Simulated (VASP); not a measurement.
The system is BaO.

```
Ba O
1.0
     3.81863    0.00000    0.00000
    -1.90932    3.30703    0.00000
     0.00000    0.00000    6.65420
Ba O
2 2
Direct
  0.33333 0.66667 0.25000
  0.66667 0.33333 0.75000
  0.00000 0.00000 0.50000
  0.00000 0.00000 0.00000
```

The cell comes from a database or a generator and needn't be the stable form of this composition.

| Quantity | Value |
| --- | --- |
| Program | VASP 6.6.1 |
| Task | relaxation of cell and atoms |
| Functional | PBEsol |
| Potentials or basis | VASP PAW PBE potentials, release 64 (Ba_sv, O) |
| Cutoff | 580 eV |
| k mesh | 9 × 9 × 4 |
| Occupations | gaussian, width 0.02 eV |
| Spin | no spin polarisation |

At the start: pressure -2.1 GPa; volume 21.01 Å³/atom.

**Question.** Where does the relaxation end?

**Answer.** Over 5 steps the energy falls by 4.1 meV/atom and the volume is 20.40 Å³/atom (-2.9 %); space group P6_3/mmc (No. 194, to 0.05 Å).

Step by step:
| step | energy change (eV) | largest force (eV/Å) | pressure (GPa) | volume (Å³) |
| --- | --- | --- | --- | --- |
| 1 | 0.0000 | 0.0000 | -2.08 | 84.03 |
| 2 | -0.0145 | 0.0000 | 0.78 | 80.76 |
| 3 | -0.0165 | 0.0000 | -0.01 | 81.58 |
| 4 | -0.0165 | 0.0000 | 0.04 | 81.53 |
| 5 | -0.0165 | 0.0000 | -0.02 | 81.59 |

Final structure:
```
Ba O
1.0
     3.78293    0.00000    0.00000
    -1.89146    3.27611    0.00000
     0.00000    0.00000    6.58358
Ba O
2 2
Direct
  0.33333 0.66667 0.25000
  0.66667 0.33333 0.75000
  0.00000 0.00000 0.50000
  0.00000 0.00000 0.00000
```

Caveat: the PAW data sets were made with another functional, which shifts forces and pressure a little.

Run time: the PBEsol cell relaxation behind this (4 atoms in its input) needed 4.9 min (wall time) on one MPI rank of Intel Xeon Platinum 8259CL (Skylake/Cascade Lake). Launch command: `mpirun -np 1 vasp_std > vasp.out`. The host was shared with other jobs.
